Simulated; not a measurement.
**Generalised stacking fault in Nb$_{2}$O$_{5}$**

All numbers below come from an electronic-structure code, DFT r2SCAN, scalar-relativistic, plane waves, PAW. Settings: plane waves to 500 eV, k-mesh 6×6×2 (Γ-centred), Gaussian smearing 0.05 eV. No spin polarisation. Energies are free energies at this smearing, counted from the undisturbed cell; pressure is positive in compression.

The starting cell (relaxed at this level; it needn't be the usual structure):

```yaml
crystal:
  lattice:
    - [0.05359, 0.00000, -3.98238]
    - [0.00000, 3.82386, 0.00000]
    - [12.89494, 0.00000, 0.01538]
  atoms:
    - { symbol: Nb, position: [0.06651, 0.00000, 0.78045] }
    - { symbol: Nb, position: [0.06651, 0.50000, 0.28045] }
    - { symbol: Nb, position: [0.93349, 0.00000, 0.07315] }
    - { symbol: Nb, position: [0.93349, 0.50000, 0.57315] }
    - { symbol: O, position: [0.51206, 0.00000, 0.77801] }
    - { symbol: O, position: [0.51206, 0.50000, 0.27801] }
    - { symbol: O, position: [0.48794, 0.00000, 0.07559] }
    - { symbol: O, position: [0.48794, 0.50000, 0.57559] }
    - { symbol: O, position: [0.00000, 0.00000, 0.92680] }
    - { symbol: O, position: [0.00000, 0.50000, 0.42680] }
    - { symbol: O, position: [0.99603, 0.00000, 0.61159] }
    - { symbol: O, position: [0.99603, 0.50000, 0.11159] }
    - { symbol: O, position: [0.00397, 0.00000, 0.24201] }
    - { symbol: O, position: [0.00397, 0.50000, 0.74201] }
```

The cut lies on the cell's a–b face, a (1 0 0) plane (indices in the standard cell, whose axes needn't be the Cartesian ones shown) of area 15.23 Å², between layers 1.89 Å apart. Vector c is tilted by f times 1·a + 0·b (length 3.983 Å) with the atoms' Cartesian places fixed: one unrelaxed fault a cell.

```
     f  γ (mJ/m²) shear traction, the slope of γ along the slip (GPa) gap on the mesh (eV)
0.0000          0                                                  0.0                  2.74
0.1000        231                                                 11.4                  2.69
0.2000          ?                                                 24.6                     ?
0.3000       2149                                                    ?                     ?
0.4000       3407                                                 25.8                  1.06
0.5000       4058                                                  5.4                  0.98
0.6000       3758                                                -20.4                  0.90
0.7000          ?                                                    ?                  1.26
0.8000       1229                                                -30.7                  1.92
0.9000        291                                                -15.4                  2.54
```

Problem. Give the withheld values.

Solution. γ (mJ/m²) at f = 0.2000: 937; gap on the mesh (eV) at f = 0.2000: 2.32; shear traction, the slope of γ along the slip (GPa) at f = 0.3000: 34.2; gap on the mesh (eV) at f = 0.3000: 1.59; γ (mJ/m²) at f = 0.7000: 2589; shear traction, the slope of γ along the slip (GPa) at f = 0.7000: -35.0.

Cost: 10 runs of about 5.6 core-minutes in all, on Intel Xeon 6975P-C (Granite Rapids) (shared hosts).